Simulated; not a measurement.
## Li2S under changes of volume

One of the cells (15.344 Å³/atom); the others are scaled copies at fixed shape and fractional positions:

```
S Li
1.0
     0.00000    2.84450    2.84450
     2.84450    0.00000    2.84450
     2.84450    2.84450    0.00000
S Li
1 2
Direct
  0.00000 0.00000 0.00000
  0.75000 0.75000 0.75000
  0.25000 0.25000 0.25000
```

* Program: an electronic-structure code
* Functional: LDA
* Potentials or basis: all-electron LAPW, scalar-relativistic
* Cutoff: 152 eV (chosen from the basis error)
* Basis error allowed: 0.002 eV/atom
* k mesh: 8 × 8 × 8
* Occupations: fermi-dirac, width 0.05 eV
* Spin: no spin polarisation

```csv
volume (Å³/atom),energy over the lowest point (meV/atom),pressure (GPa),gap on the mesh (eV)
14.423,0.00,-0.1,3.12
14.730,1.12,-1.0,3.14
15.037,3.89,-1.9,3.15
15.344,8.21,-2.6,3.17
15.650,?,?,?
15.957,20.80,-3.9,3.19
16.264,28.81,-4.4,3.20
```

Problem. What does the run at 15.650 Å³/atom give?

Solution. Energy over the lowest point 13.89 meV/atom; pressure -3.3 GPa; gap on the mesh 3.18 eV.

Worked out: A Birch-Murnaghan fit of order 3 (a polynomial in V^(-2/3)) to the other rows has its minimum at 14.39 Å³/atom, just outside them, with B0 = V·E''(V) = 46 GPa and B' = 4.0. It gives 13.88 meV/atom at 15.650 Å³/atom, against the run's 13.89, and -dE/dV = -3.3 GPa, against -3.3. A straight line through the other rows of the gap, of slope 0.657 eV per unit of ln V, gives 3.18 eV, against the run's 3.18.

Energies are extrapolated to zero smearing.

A mesh can miss the band edges.

Run times: 7 timed runs behind this (LDA single point; inputs of 3 atoms) needed 1 to 2.4 s of wall time each (median 1.3 s), on 2 threads of AMD EPYC 7R13 (Zen 3). Launch command: `dft run input.yaml --threads 2 --pin off --max-ram 6144MiB --backend cpu --events-out ev --progress --plain --runs-dir out`. The hosts were shared, and the program was a development build.
